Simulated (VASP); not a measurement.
Here is a VASP 6.6.1 calculation.

The input INCAR:

```
SYSTEM = AgPd
ALGO = Fast ; EDIFF = 1E-7
ENCUT = 520 ; GGA = PE
ISIF = 2 ; ISMEAR = 0
LASPH = .TRUE. ; LCHARG = .TRUE.
LELF = .TRUE. ; LREAL = .FALSE.
LVHAR = .TRUE. ; LWAVE = .FALSE.
NBANDS = 18 ; NELM = 100
PREC = Accurate ; SIGMA = 0.15
```

The input KPOINTS:

```
k-points
0
G
  21 21 21
  0 0 0
```

The input POSCAR:

```
AgPd
1.0
    1.4119428162      0.8151855650      4.6343553347
   -1.4119428162      0.8151855650      4.6343553347
    0.0000000000     -1.6303711301      4.6343553347
Ag Pd
1 1
Direct
    0.0000000000      0.0000000000      0.0000000000
    0.5000000000      0.5000000000      0.5000000000
```

Potentials or basis: VASP PAW PBE potentials, release 64 (Ag, Pd).

Command:

```console
$ cat potpaw_PBE.64/Ag/POTCAR potpaw_PBE.64/Pd/POTCAR > POTCAR
$ mpirun -np 1 vasp_std > vasp.out
```

Task: Predict the pressure.

Result: 3.3 GPa.

Task: Predict the band gap on the k mesh.

Result: None (metal or under the smearing width).

Stress tensor (GPa, compression positive):
```
3.35 0.00 0.00
0.00 3.35 0.00
0.00 0.00 3.11
```

Time and hardware: the PBE single point behind this (2 atoms in its input) took 18 min (wall time) on one MPI rank of Intel Xeon Platinum 8488C (Sapphire Rapids). The host was shared with other jobs.
